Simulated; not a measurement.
# TiAgHg2: stiffness from a series of strains

```yaml
crystal:
  lattice:
    - [4.15000, 0.00000, 0.00000]
    - [0.00000, 4.15000, 0.00000]
    - [0.00000, 0.00000, 4.06000]
  atoms:
    - { symbol: Ti, position: [0.50000, 0.50000, 0.00000] }
    - { symbol: Ag, position: [0.00000, 0.00000, 0.00000] }
    - { symbol: Hg, position: [0.00000, 0.50000, 0.50000] }
    - { symbol: Hg, position: [0.50000, 0.00000, 0.50000] }
```

Atoms are numbered in the order listed.

The geometry is COD entry 1509376, unchecked; take it as a test cell.

Spin polarisation is left out, and whether a magnetic state lies lower isn't shown here.

No spin–orbit coupling, which matters for the heavy atoms here.

Method: DFT, PBEsol, all-electron LAPW, scalar-relativistic.

Settings: a Γ-centred 8×8×8 k mesh, Fermi–Dirac smearing of 0.03 eV, basis error target 1 meV/atom, no spin polarisation.

The strain is applied along the Cartesian axes of the cell as listed (γ is the engineering shear, twice εxy = εyz = εzx). Fractional coordinates are held (clamped ions).

σ is the change of stress from the unstrained cell, whose pressure is 7.50 GPa (positive in compression); in σ tension is positive, so slopes are stress–strain coefficients at that pressure. In a metal the k mesh adds noise.

Only quantities that a quadratic follows smoothly over the whole series are listed; rougher ones are left out.

```tsv
γ	σxy (GPa)	σyz (GPa)
-0.0200	-1.29	-1.35
-0.0100	-0.65	-0.69
0.0000	0.00	0.00
0.0200	1.33	1.40
```

(1) Fit the series and read off the stiffness at zero strain.

(2) One run, at γ = 0.0100, is withheld. Predict its row.

## Answers

(1) Least-squares fits y = p0 + p1 x + p2 x² to the rows give σxy (GPa): p1 = 65.5, p2 = 50; σyz (GPa): p1 = 68.8, p2 = 70.

(2) The fits give 0.66, 0.69; the run gave 0.66, 0.70.

Cost: 5 timed runs behind this (inputs of 4 atoms) took 3.5 to 6.1 min of wall time each (median 3.5 min), on one thread of AMD EPYC 7R43 (Zen 3) or Arm Neoverse V2. Launch command: `dft run input.yaml --threads 1 --pin off --max-ram 4096MiB --backend cpu --events-out ev --progress --plain --runs-dir out`. The hosts were shared with other jobs. The program was a development build.
